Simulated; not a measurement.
NiO: an alloy series on one sublattice

NiO, Fm-3m, a = 4.189 Å. The program: r2SCAN, PAW, 500 eV, Γ-centred 8×8×8 mesh on 8 atoms, Gaussian smearing 0.10 eV; collinear spin, largest moment 1.7 μB. Co replaces Ni on a share x of its sites in ordered cells of 8 atoms, relaxed within their symmetry; both ends keep this structure. The mixing energy is per mixed site over the two ends. In these cells symmetry holds every atom on its ideal site, so bonds to the two species can't take their own lengths, which raises each cell's mixing energy. The largest moments in order of x are 1.7, 2.6, 2.5, 2.6, 2.6 μB. A gap is open only at x = 0.00; the other cells are metals at this level.

```
    x mixing energy (meV/site) V (Å³/atom)
0.000                       0.0        9.186
0.250                         ?            ?
0.500                     -31.0        9.376
0.750                     -23.1        9.329
1.000                       0.0        9.333
```

**Question.** Fit the regular-solution form ΔH = Ω x(1 − x), and V = the straight line between the end volumes + b x(1 − x), to the other rows and predict the missing row.

**Answer.** With w = x(1 − x): x = 0.500, w = 0.2500, ΔH/w = -124, excess volume 0.116; x = 0.750, w = 0.1875, ΔH/w = -123, excess volume 0.033. Least squares through zero (Σ w·y / Σ w²) gives Ω = -123.7 meV and b = 0.3611 Å³. At x = 0.250, w = 0.1875: ΔH = -23.2 meV/site and V = 9.290 Å³/atom (computed 9.263). The run gave 57.5 meV/site, so the fit is 80.7 meV/site too low, 91 % of the span of the series, against an rms of 0.08 meV/site on the fitted rows. ΔH/w is 307 meV in this row and -124 to -123 in the others: each row is one ordered cell, not a random alloy, and the form has no term for order or for a skew between the two ends.

The computed energies at x = 0.250 and 0.750 differ by 80.6 meV/site, though both cells hold the same order with the two species exchanged: a skew, which a form symmetric in x can't hold. The state reached may not be the lowest one. Moments started parallel, and an antiferromagnetic order may lie lower.

Cost: 5 runs of about 28 core-minutes in all, on Arm Neoverse V2 (shared hosts).